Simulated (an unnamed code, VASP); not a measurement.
# MnS: VASP beside the unnamed code

INCAR

```
PREC = Accurate
ENCUT = 520
EDIFF = 1E-6
ISMEAR = 0
SIGMA = 0.05
LREAL = False
LASPH = True
NELM = 60
ALGO = Fast
ISIF = 2
LWAVE = False
LCHARG = False
GGA = PE
NBANDS = 16
```

Contents of KPOINTS:

```
Automatic mesh
0
Gamma
  12 12 12
```

The input POSCAR:

```
MnS
1.0
    0.0000000000      2.4278361185      2.4278361185
    2.4278361185      0.0000000000      2.4278361185
    2.4278361185      2.4278361185      0.0000000000
Mn S
1 1
Direct
    0.0000000000      0.0000000000      0.0000000000
    0.5000000000      0.5000000000      0.5000000000
```

Input for the unnamed code:

```yaml
crystal:
  lattice:
    - [0.0, 2.4278361185, 2.4278361185]
    - [2.4278361185, 0.0, 2.4278361185]
    - [2.4278361185, 2.4278361185, 0.0]
  atoms:
    - { symbol: Mn, position: [0.0, 0.0, 0.0] }
    - { symbol: S, position: [0.5, 0.5, 0.5] }
basis:
  ecutwfc: 420
  ecutrho_ratio: 4
kpoints:
  mp_grid: { grid: [12, 12, 12] }
hamiltonian:
  xc: pbe
scf:
  occupations: { method: gaussian, width: 0.05 }
output:
  forces: true
  stress: true
  eigenvalues: true
```

Alike in both runs: task single point; functional PBE; k mesh 12 × 12 × 12; occupations gaussian, width 0.05 eV; no spin polarisation.

|  | VASP | unnamed code |
| --- | --- | --- |
| version | VASP 6.6.1 | unnamed code |
| potentials or method | VASP PAW PBE potentials, release 64 (Mn_pv, S) | scalar-relativistic, plane waves, PAW |
| plane-wave cutoff (eV) | 520 | 420 |
| valence electrons in the cell | 19 | 21 |

The unnamed code gave:

```
gap on the k mesh at the Fermi level (eV) : none
pressure (GPa)                            : -12.6
```

Q: What did VASP give for the same quantities?

A: gap on the k mesh at the Fermi level (eV): none; pressure (GPa): -12.4.

A gap of «none» marks a metal or a gap that the smearing closes. With one functional, cell and mesh, what is left measures potentials, basis and numerics. The two sets of potentials don't hold the same shells in valence.

Caveats: the run has no spin polarisation; semilocal functionals often make such compounds metallic where correlation or magnetic order opens a gap, which also shifts bond lengths. With open d or f shells a metallic result of PBE can be an artefact of self-interaction; +U or a hybrid may open a gap. Spin polarisation is off, so any magnetic state and its effect on volume and gap are missing.

Time and hardware:

|  | VASP | unnamed code |
| --- | --- | --- |
| wall time | not given | 1.5 s |
| run on | 1 core | 1 thread |
| processor | AMD EPYC 7R43 (Zen 3) | Arm Neoverse V2 |
| launch command | `mpirun -np 1 vasp_std > vasp.out` | `dft run input.yaml --threads 1 --pin off --max-ram 2560MiB --backend cpu --events-out ev --progress --plain --runs-dir out` |

Each run was timed once on a shared host, so it is rough. A run may also have computed things that aren't shown. The unnamed code was a development build. These times show the scale of the cost.
